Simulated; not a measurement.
ZnS with fluorine replacing S: field gradients at two levels of theory

Cell: a supercell of ZnS (wurtzite type, P6_3mc) built from an entry of the Crystallography Open Database (COD), with the ions relaxed around the defect (PBE).

```cif
data_structure
_symmetry_space_group_name_H-M 'P 1'
_symmetry_Int_Tables_number 1
_cell_length_a 7.6220
_cell_length_b 7.6220
_cell_length_c 12.4680
_cell_angle_alpha 90.000
_cell_angle_beta 90.000
_cell_angle_gamma 120.000
_cell_volume 627.29
loop_
_atom_site_label
_atom_site_type_symbol
_atom_site_fract_x
_atom_site_fract_y
_atom_site_fract_z
_atom_site_occupancy
Zn1 Zn 0.16708 0.33363 0.00846 1
Zn2 Zn 0.16710 0.33368 0.50419 1
Zn3 Zn 0.16510 0.83264 0.00353 1
Zn4 Zn 0.16890 0.83457 0.50184 1
Zn5 Zn 0.66803 0.33557 0.00353 1
Zn6 Zn 0.66620 0.33187 0.50185 1
Zn7 Zn 0.66803 0.83264 0.00353 1
Zn8 Zn 0.66621 0.83458 0.50185 1
Zn9 Zn 0.32947 0.17130 0.24939 1
Zn10 Zn 0.33363 0.16706 0.75479 1
Zn11 Zn 0.32947 0.65836 0.24939 1
Zn12 Zn 0.33363 0.66678 0.75479 1
Zn13 Zn 0.84241 0.17131 0.24938 1
Zn14 Zn 0.83392 0.16706 0.75480 1
Zn15 Zn 0.83378 0.66700 0.25411 1
Zn16 Zn 0.83373 0.66697 0.75108 1
F17 F 0.16807 0.33413 0.18063 1
S18 S 0.16706 0.33363 0.69153 1
S19 S 0.16603 0.83312 0.19040 1
S20 S 0.16856 0.83438 0.69037 1
S21 S 0.66764 0.33474 0.19040 1
S22 S 0.66632 0.33214 0.69038 1
S23 S 0.66764 0.83312 0.19040 1
S24 S 0.66632 0.83438 0.69039 1
S25 S 0.33250 0.16828 0.43793 1
S26 S 0.33287 0.16781 0.94353 1
S27 S 0.33251 0.66447 0.43793 1
S28 S 0.33287 0.66524 0.94353 1
S29 S 0.83631 0.16828 0.43793 1
S30 S 0.83545 0.16782 0.94355 1
S31 S 0.83377 0.66700 0.44121 1
S32 S 0.83372 0.66696 0.93894 1
```

Atoms are numbered from 1 in the order listed; like atoms form one site, named after its first atom.

First run. Level of theory: DFT, PBE, plane waves and PAW, scalar-relativistic, collinear spin, 420 eV cutoff, Γ-centred 3×3×2 k-points, Fermi–Dirac smearing 0.01 eV. Start moments as typed (μB): 1 on each F, none on the rest.

| site | atom | V_zz (10²¹ V/m²) | η | m (μB) |
| --- | --- | --- | --- | --- |
| Zn1 | 1 | 4.35 | 0.00 | 0.00 |
| Zn4 | 4 | 0.14 | 0.60 | 0.00 |
| Zn6 | 6 | 0.14 | 0.60 | 0.00 |
| Zn8 | 8 | 0.14 | 0.60 | 0.00 |
| Zn9 | 9 | 5.03 | 0.01 | -0.01 |
| Zn13 | 13 | 5.07 | 0.01 | -0.01 |
| F | 17 | 2.19 | 0.06 | 0.00 |
| S18 | 18 | 0.52 | 0.00 | 0.00 |
| S19 | 19 | 2.71 | 0.34 | 0.00 |
| S20 | 20 | 0.59 | 0.16 | 0.00 |
| S21 | 21 | 2.71 | 0.34 | 0.00 |
| S25 | 25 | 1.59 | 0.06 | 0.00 |
| S29 | 29 | 1.60 | 0.06 | 0.00 |
| S32 | 32 | 0.18 | 0.01 | 0.00 |

Second run. The same atoms and settings, except that the functional is r2SCAN and the cutoff is 500 eV.

Problem. What does the second run give?

Solution. 

```csv
site,atom,V_zz,η,change of V_zz,m (μB)
Zn1,1,4.45,0.00,+0.10,0.01
Zn4,4,0.17,0.31,+0.03,0.00
Zn6,6,0.17,0.30,+0.03,0.00
Zn8,8,0.17,0.30,+0.03,0.00
Zn9,9,5.02,0.00,-0.01,0.03
Zn13,13,5.06,0.00,-0.01,0.03
F,17,2.09,0.06,-0.10,0.02
S18,18,0.47,0.00,-0.05,0.00
S19,19,2.69,0.31,-0.02,0.01
S20,20,0.42,0.24,-0.17,0.00
S21,21,2.69,0.32,-0.02,0.01
S25,25,1.51,0.08,-0.08,0.01
S29,29,1.51,0.09,-0.09,0.01
S32,32,0.13,0.01,-0.05,0.00
```

The largest change of V_zz is on S20, from 0.59 to 0.42. In per cent, |V_zz| changes by 0 to +2 on Zn, -5 on F, -1 on S (all sites that start above 2). Where |V_zz| stays above 0.1, η moves most on Zn6, from 0.60 to 0.30. The table leaves out 10 of the 24 sites, with |V_zz| up to 1.34; their tensors move by 0.05 at most along any direction. The statements above cover all sites. The absolute magnetisation of the cell goes from 0.1 to 0.6 μB.

The defect repeats with the cell of 32 atoms, so it feels its images: sites between two images don't show the values beside a lone defect, and zeros or small values of η there can come from the images' arrangement. S and Zn carry a gradient in the pure host already, so the values there aren't the defect's effect alone. The defect cell has no gap above 0.1 eV on its mesh, so the values can hang on the smearing and the k-mesh. The run lost most of its start moments on F; a state with other moments may lie lower.
For the first run: The centre was started off its lattice site, so that it could distort.
For the second run: The program didn't check the stability of this electronic state in full, so a lower one may lie near. With these PAW files V_zz is typically within 2 to 3 % of all-electron values, but misses above 10 % occur on Zn.

Cost: two timed runs behind this (inputs of 32 atoms) needed 6.1 min of wall time each, on 4 threads of Arm Neoverse V2. Launch command: `dft run input.yaml --threads 4 --pin off --max-ram 10240MiB --backend cpu --events-out ev --progress --plain --runs-dir out`. The machines were shared with other jobs. The program was a development build.
